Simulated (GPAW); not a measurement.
# ZnCdSe2: single point with PBE

ZnCdSe2:

```xyz
4
Lattice="4.1505 0.0000 0.0000 0.0000 4.1505 0.0000 0.0000 0.0000 5.9620" Properties=species:S:1:pos:R:3 pbc="T T T"
Cd    0.0000    0.0000    0.0000
Se    2.0752    0.0000    1.6331
Se    0.0000    2.0752    4.3289
Zn    2.0752    2.0752    2.9810
```

The cell comes from a database or a generator and needn't be the stable form of this composition.

| Quantity | Value |
| --- | --- |
| Program | GPAW 26.7.0 |
| Task | single point |
| Functional | PBE |
| Potentials or basis | GPAW PAW data sets (gpaw-data 1.2.1) |
| Cutoff | 600 eV |
| Basis | pw |
| k mesh | 7 × 7 × 5 |
| Occupations | fermi-dirac, width 0.05 eV |
| Spin | no spin polarisation |

```yaml
Pressure: 1.6 GPa
Largest_force: 0.058 eV/Å
Band_gap_on_the_k_mesh: 0.78 eV, direct
```

Forces in eV/Å, atoms in the order of the input:
```
Cd   0.000  0.000  0.000
Se   0.000  0.000 -0.058
Se   0.000  0.000  0.058
Zn   0.000  0.000  0.000
```

Levels at points of the mesh, in eV from the valence-band top:
```csv
k point,band 14,band 15,band 16,band 17,band 18,band 19,band 20,band 21,band 22,band 23
"(0.00, 0.00, 0.00)",-2.03,-2.03,-0.16,0.00,0.00,0.78,3.18,3.58,5.87,5.87
```

It took 60 s on 1 thread of Arm Neoverse V1, on a shared host, peak memory 0.24 GiB.

PBE gaps usually lie below the measured ones, often by a third to a half.
